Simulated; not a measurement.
An input for the program (CsI):

The input run.py:

```python
import json

import ase.io
import numpy as np
import spglib

import dft as az

atoms = ase.io.read("CsI.cif")
cell, frac, numbers = spglib.find_primitive((atoms.cell[:], atoms.get_scaled_positions(), atoms.numbers), symprec=1e-5)
atoms = ase.Atoms(numbers, cell=cell, scaled_positions=frac, pbc=True)

calculation = (
    az.Crystal.from_ase(atoms)
    .calculation()
    .kpoints(6, 6, 6)
    .functional("pbesol", dispersion="d3bj")
    .pseudopotentials(kind="paw", source="jth", xc_functional="pbe")
    .occupations(method="fixed")
    .xc_energy_on_converged_density(("lda", "pbe", "rpbe", "revpbe", "blyp", "r2scan"))
    .forces()
    .stress()
    .band_table(publish=True)
    .basis(ecutwfc=400)
)
outcome = calculation.run(threads=2, events_out="events.jsonl")

report = outcome.report
for line in open("events.jsonl"):
    event = json.loads(line)
    if event["event"] == "scf_iter":
        d = event["data"]
        print(f"SCF {d['iter']:3d}  HF = {d['harris_foulkes_ev']:.6f} eV  dr2 = {d['dr2_ev']:.2e} eV")
    elif event["event"] in ("relax_step", "md_step"):
        d = event["data"]
        print(f"{event['event']} {d['step']:3d}  E = {d['lagrangian_ev']:.6f} eV")
np.set_printoptions(precision=5, suppress=True, linewidth=110)
print("converged:", report["converged"], "after", report["n_iterations"], "iterations")
print(f"free energy {report['free_energy_ev']:.6f} eV, Fermi level {report['fermi_energy_ev']:.4f} eV")
for key in ("band_edges_ev", "magnetization_mub", "site_moments_mub", "site_moments_nc_mub", "forces_ev_ang",
                "stress_gpa", "kpoints_frac", "eigenvalues_ev"):
    if report.get(key) is not None:
        print(key, np.array(report[key]), sep="\n")
```

The input CsI.cif:

```cif
data_CsI
_cell_length_a 7.81016250
_cell_length_b 7.81016250
_cell_length_c 7.81016250
_cell_angle_alpha 90.00000000
_cell_angle_beta 90.00000000
_cell_angle_gamma 90.00000000
_space_group_name_H-M_alt 'Fm-3m'
_space_group_name_Hall '-F 4 2 3'
_space_group_IT_number 225
loop_
_space_group_symop_operation_xyz
'x,y,z'
'-x,-y,-z'
'-y,x,z'
'y,-x,-z'
'-x,-y,z'
'x,y,-z'
'y,-x,z'
'-y,x,-z'
'x,-y,-z'
'-x,y,z'
'-y,-x,-z'
'y,x,z'
'-x,y,-z'
'x,-y,z'
'y,x,-z'
'-y,-x,z'
'z,x,y'
'-z,-x,-y'
'z,-y,x'
'-z,y,-x'
'z,-x,-y'
'-z,x,y'
'z,y,-x'
'-z,-y,x'
'-z,x,-y'
'z,-x,y'
'-z,-y,-x'
'z,y,x'
'-z,-x,y'
'z,x,-y'
'-z,y,x'
'z,-y,-x'
'y,z,x'
'-y,-z,-x'
'x,z,-y'
'-x,-z,y'
'-y,z,-x'
'y,-z,x'
'-x,z,y'
'x,-z,-y'
'-y,-z,x'
'y,z,-x'
'-x,-z,-y'
'x,z,y'
'y,-z,-x'
'-y,z,x'
'x,-z,y'
'-x,z,-y'
'x,y+1/2,z+1/2'
'-x,-y+1/2,-z+1/2'
'-y,x+1/2,z+1/2'
'y,-x+1/2,-z+1/2'
'-x,-y+1/2,z+1/2'
'x,y+1/2,-z+1/2'
'y,-x+1/2,z+1/2'
'-y,x+1/2,-z+1/2'
'x,-y+1/2,-z+1/2'
'-x,y+1/2,z+1/2'
'-y,-x+1/2,-z+1/2'
'y,x+1/2,z+1/2'
'-x,y+1/2,-z+1/2'
[... 41 lines left out ...]
'y+1/2,-x,z+1/2'
'-y+1/2,x,-z+1/2'
'x+1/2,-y,-z+1/2'
'-x+1/2,y,z+1/2'
'-y+1/2,-x,-z+1/2'
'y+1/2,x,z+1/2'
'-x+1/2,y,-z+1/2'
'x+1/2,-y,z+1/2'
'y+1/2,x,-z+1/2'
'-y+1/2,-x,z+1/2'
'z+1/2,x,y+1/2'
'-z+1/2,-x,-y+1/2'
'z+1/2,-y,x+1/2'
'-z+1/2,y,-x+1/2'
'z+1/2,-x,-y+1/2'
'-z+1/2,x,y+1/2'
'z+1/2,y,-x+1/2'
'-z+1/2,-y,x+1/2'
'-z+1/2,x,-y+1/2'
'z+1/2,-x,y+1/2'
'-z+1/2,-y,-x+1/2'
'z+1/2,y,x+1/2'
'-z+1/2,-x,y+1/2'
'z+1/2,x,-y+1/2'
'-z+1/2,y,x+1/2'
'z+1/2,-y,-x+1/2'
'y+1/2,z,x+1/2'
'-y+1/2,-z,-x+1/2'
'x+1/2,z,-y+1/2'
'-x+1/2,-z,y+1/2'
'-y+1/2,z,-x+1/2'
'y+1/2,-z,x+1/2'
'-x+1/2,z,y+1/2'
'x+1/2,-z,-y+1/2'
'-y+1/2,-z,x+1/2'
'y+1/2,z,-x+1/2'
'-x+1/2,-z,-y+1/2'
'x+1/2,z,y+1/2'
'y+1/2,-z,-x+1/2'
'-y+1/2,z,x+1/2'
'x+1/2,-z,y+1/2'
'-x+1/2,z,-y+1/2'
'x+1/2,y+1/2,z'
'-x+1/2,-y+1/2,-z'
'-y+1/2,x+1/2,z'
'y+1/2,-x+1/2,-z'
'-x+1/2,-y+1/2,z'
'x+1/2,y+1/2,-z'
'y+1/2,-x+1/2,z'
'-y+1/2,x+1/2,-z'
'x+1/2,-y+1/2,-z'
'-x+1/2,y+1/2,z'
'-y+1/2,-x+1/2,-z'
'y+1/2,x+1/2,z'
'-x+1/2,y+1/2,-z'
'x+1/2,-y+1/2,z'
'y+1/2,x+1/2,-z'
'-y+1/2,-x+1/2,z'
'z+1/2,x+1/2,y'
'-z+1/2,-x+1/2,-y'
'z+1/2,-y+1/2,x'
'-z+1/2,y+1/2,-x'
'z+1/2,-x+1/2,-y'
'-z+1/2,x+1/2,y'
'z+1/2,y+1/2,-x'
'-z+1/2,-y+1/2,x'
'-z+1/2,x+1/2,-y'
'z+1/2,-x+1/2,y'
'-z+1/2,-y+1/2,-x'
'z+1/2,y+1/2,x'
'-z+1/2,-x+1/2,y'
'z+1/2,x+1/2,-y'
'-z+1/2,y+1/2,x'
'z+1/2,-y+1/2,-x'
'y+1/2,z+1/2,x'
'-y+1/2,-z+1/2,-x'
'x+1/2,z+1/2,-y'
'-x+1/2,-z+1/2,y'
'-y+1/2,z+1/2,-x'
'y+1/2,-z+1/2,x'
'-x+1/2,z+1/2,y'
'x+1/2,-z+1/2,-y'
'-y+1/2,-z+1/2,x'
'y+1/2,z+1/2,-x'
'-x+1/2,-z+1/2,-y'
'x+1/2,z+1/2,y'
'y+1/2,-z+1/2,-x'
'-y+1/2,z+1/2,x'
'x+1/2,-z+1/2,y'
'-x+1/2,z+1/2,-y'
loop_
_atom_site_label
_atom_site_type_symbol
_atom_site_symmetry_multiplicity
_atom_site_Wyckoff_symbol
_atom_site_fract_x
_atom_site_fract_y
_atom_site_fract_z
_atom_site_occupancy
Cs1 Cs 4 a 0.0000000000 0.0000000000 0.0000000000 1
I1 I 4 b 0.5000000000 0.0000000000 0.0000000000 1
```

Potentials or basis: JTH PAW.

Command:

```console
$ python run.py
```

Task: How does this run end?

Result: The run stopped without a result. It printed:

Output:

```text
Traceback (most recent call last):
  File "run.py", line 24, in <module>
TypeError: BasisStep.basis() got an unexpected keyword argument 'ecutwfc'
```

Cost: the run behind this (2 atoms in its input) lasted 0.62 s of wall time on 2 threads of Arm Neoverse V2. The host was shared, so the time is rough. The program was a development build.
